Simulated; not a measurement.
**Calculated with an electronic-structure code: AgSnF$_{6}$, single run**

Launch command:

```bash
dft run input.yaml --threads 1 --pin off --max-ram 2560MiB --backend cpu --events-out ev --progress --plain --runs-dir out
```

input.yaml:

```yaml
crystal:
  lattice:
    - [5.19434, 0.0, 0.0]
    - [-2.524355, 4.595573, 0.0]
    - [0.068682, -2.740653, 4.907733]
  atoms:
    - { symbol: F, position: [0.2508, 0.8537, 0.7367] }
    - { symbol: F, position: [0.7492, 0.1463, 0.2633] }
    - { symbol: F, position: [0.5758, 0.4399, 0.7232] }
    - { symbol: F, position: [0.4242, 0.5601, 0.2768] }
    - { symbol: F, position: [0.8644, 0.1243, 0.7376] }
    - { symbol: F, position: [0.1356, 0.8757, 0.2624] }
    - { symbol: Ag, position: [0.0, 0.0, 0.0] }
    - { symbol: Sn, position: [0.5, 0.0, 0.5] }
kpoints:
  mp_grid: { grid: [4, 5, 4], shift: [0.5, 0.5, 0.5] }
magnetization:
  spin_polarized: false
scf:
  occupations: { method: fermi_dirac }
hamiltonian:
  pseudopotentials: { kind: paw }
  xc: pbe
basis:
  ecutwfc: 420
output:
  forces: true
  stress: true
  eigenvalues: true
  write_density: true
  write_potential: true
  elf: true
  volumetric_format: npy
```

Origin of the cell: a database entry, scaled a little.

The smearing width isn't typed, so it takes its default of 0.1 eV.

Output (shortened):

```
Pseudopotentials: kind: paw
Pseudopotential: F, paw, valence charge 7, recommended cutoff 420 eV (normal), F.paw
Pseudopotential: Ag, paw, valence charge 19, recommended cutoff 420 eV (normal), Ag.paw
Pseudopotential: Sn, paw, valence charge 14, recommended cutoff 420 eV (normal), Sn.paw
Functional definition: PBE
  exchange = pbe_x(kappa = kappa, mu = beta*pi^2/3)
  correlation = pbe_c(beta = beta)
Crystal: 8 atoms, lattice volume = 117.152 Å³
Basis set: ecut = 420 eV, 2297 PW (Γ), exchange–correlation on 72×72×80 points (8 copies of the dense FFT grid, shifted against one another)
Bands: 46, of which v1, the nominal top of the filled ones, is band 38 counted from 1 (37 counted from 0)
Symmetry: 2 space group operations
Space group: P-1 (ITA 2), of the structure as read, at distance tolerance 4.9e-5 Å
[… 7 lines left out …]
Initial density: superposition of atomic densities (neutral atoms: chi_scale 0, normalization atom), corrected by the library's trained network
Functional: x = pbe(κ = 0.804, μ = 0.219515), c = pbe(β = 0.066725)
SCF iter   1: F=—  HF=-18463.492438 eV  Δρ=2.03e-3  dr2=3.70e-3  defer=28
SCF iter   2: F=—  HF=-18463.498026 eV  Δρ=1.32e-3  dr2=1.74e-3  defer=36
SCF iter   3: F=—  HF=-18463.497880 eV  Δρ=9.69e-4  dr2=1.18e-3  defer=36
SCF iter   4: F=—  HF=-18463.497744 eV  Δρ=7.53e-4  dr2=6.50e-4  defer=36
SCF iter   5: F=—  HF=-18463.497665 eV  Δρ=4.81e-4  dr2=1.98e-4  defer=36
SCF iter   6: F=—  HF=-18463.497637 eV  Δρ=1.69e-4  dr2=1.69e-5  defer=36
SCF iter   7: F=—  HF=-18463.497640 eV  Δρ=6.39e-5  dr2=2.82e-6  defer=36
SCF iter   8: F=—  HF=-18463.497640 eV  Δρ=2.74e-5  dr2=5.82e-7  defer=36
SCF iter   9: F=—  HF=-18463.497640 eV  Δρ=1.45e-5  dr2=1.94e-7  defer=36
SCF iter  10: F=-18463.497640 eV  HF=-18463.497640 eV  Δρ=6.11e-6  dr2=3.42e-8
SCF 1 converged in 10 iterations: F = -18463.497640 eV  dr2 = 3.42e-8
SCF converged after 10 iterations
Free energy (F): -18463.497640 eV
Harris-Foulkes:  -18463.497640 eV  (|F-HF|=1.98e-8)
Internal energy: -18463.364092 eV  (E = F + TS)
E sigma→0 (E₀):  -18463.430866 eV
Entropy (-TS):   -0.133548 eV (-16.694 meV/atom)
Fermi energy:    3.668700 eV
--- Per-component energies (eV) ---
  E_band       = -835.475068
  E_kinetic    = 1951.396870
  E_local      = -8387.211844  (includes V_loc(G=0)·N_el)
  E_nonlocal   = 496.207030
  E_hartree    = 3611.536673
  E_xc         = -1038.155981
  E_vxc        = -935.038625  (∫ρ·V_xc dr)
  E_paw        = -9255.715167  (= ΣΔE_a)
  E_vpaw       = -1183.913227  (= ΣTr[D̂ρ^β])
  E_aug_tail   = 0.012561  (compensation charges beyond the density's cutoff)
  E_ewald      = -5841.434234
  E_smearing   = -0.133548  (= −TS)
  Σ components = -18463.497640   (vs F -18463.497640, Δ=0.00e0)
--- Forces (eV/Å), atoms counted from 1 ---
  atom   1  F     -0.026772    -0.578822     0.181934
  atom   2  F      0.026772     0.578822    -0.181934
  atom   3  F     -0.379800     0.560168     0.399032
  atom   4  F      0.379800    -0.560168    -0.399032
  atom   5  F      0.463820     0.268747     0.232761
  atom   6  F     -0.463820    -0.268747    -0.232761
  atom   7  Ag     0.000000     0.000000     0.000000
  atom   8  Sn     0.000000     0.000000     0.000000
  max |Σ_I F_I| component: 0.00e0 eV/Å
--- Stress (GPa, compression-positive) ---
        8.387759      -0.385191      -0.202063
       -0.385198       8.065002      -0.249181
       -0.202059      -0.249169       8.420051
  P = ⅓ Tr σ = 8.2909 GPa (82.909 kbar)
```

Caveats: no moments, though an odd count or open d shells may carry them; the k mesh is coarse if the cell is a metal.

It ran for 16 s of wall time on 1 CPU thread(s) of a shared host, from the program's own first density.
